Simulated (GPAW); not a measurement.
The system is NbW.

```
W Nb
1.0
     1.61743   -2.27363    0.00000
     1.61743    2.27363    0.00000
     0.00000    0.00000    4.59849
W Nb
1 1
Cartesian
  1.6174 0.0000 2.2992
  0.0000 0.0000 0.0000
```

The cell comes from a database or a generator and needn't be the stable form of this composition.

| Item | Value |
| --- | --- |
| Program | GPAW 26.7.0 |
| Task | relaxation of cell and atoms |
| Functional | PBEsol |
| Dispersion | D3(BJ) |
| Potentials or basis | PAW data sets generated in the run's folder for this functional |
| Cutoff | 600 eV |
| Basis | pw |
| k mesh | 7 × 7 × 4 |
| Occupations | fermi-dirac, width 0.05 eV |
| Spin | no spin polarisation |

At the start: pressure -14.4 GPa; volume 16.91 Å³/atom.

Question: How do energy, volume and symmetry change on relaxing?

Answer: Over 9 steps the energy falls by 50.7 meV/atom and the volume is 15.90 Å³/atom (-6.0 %); space group Cmmm (No. 65, to 0.05 Å).

The path:
```
step  energy change (eV)  largest force (eV/Å)  pressure (GPa)  volume (Å³)
   1              0.0000                0.0000          -14.40        33.82
   2             -0.0758                0.0000           -7.26        32.74
   3             -0.0995                0.0000            0.78        31.71
   4             -0.1002                0.0000            0.18        31.78
   5             -0.1011                0.0000           -0.32        31.84
   6             -0.1013                0.0000           -0.19        31.83
   7             -0.1014                0.0000           -0.03        31.81
   8             -0.1014                0.0000            0.06        31.80
   9             -0.1015                0.0000            0.07        31.80
```

Final structure:
```
W Nb
1.0
     1.57459   -2.25258    0.00000
     1.57459    2.25258    0.00000
     0.00000    0.00000    4.48281
W Nb
1 1
Direct
  0.50000 0.50000 0.50000
  0.00000 0.00000 0.00000
```

Caveat: the real-space grid changes only in steps as the cell moves; pairwise dispersion overbinds metals, which lowers pressure and volume.

Run time: the PBEsol+D3(BJ) cell relaxation behind this (2 atoms in its input) took 2.3 min (wall time) on one thread of Arm Neoverse V2. The host was shared with other jobs.
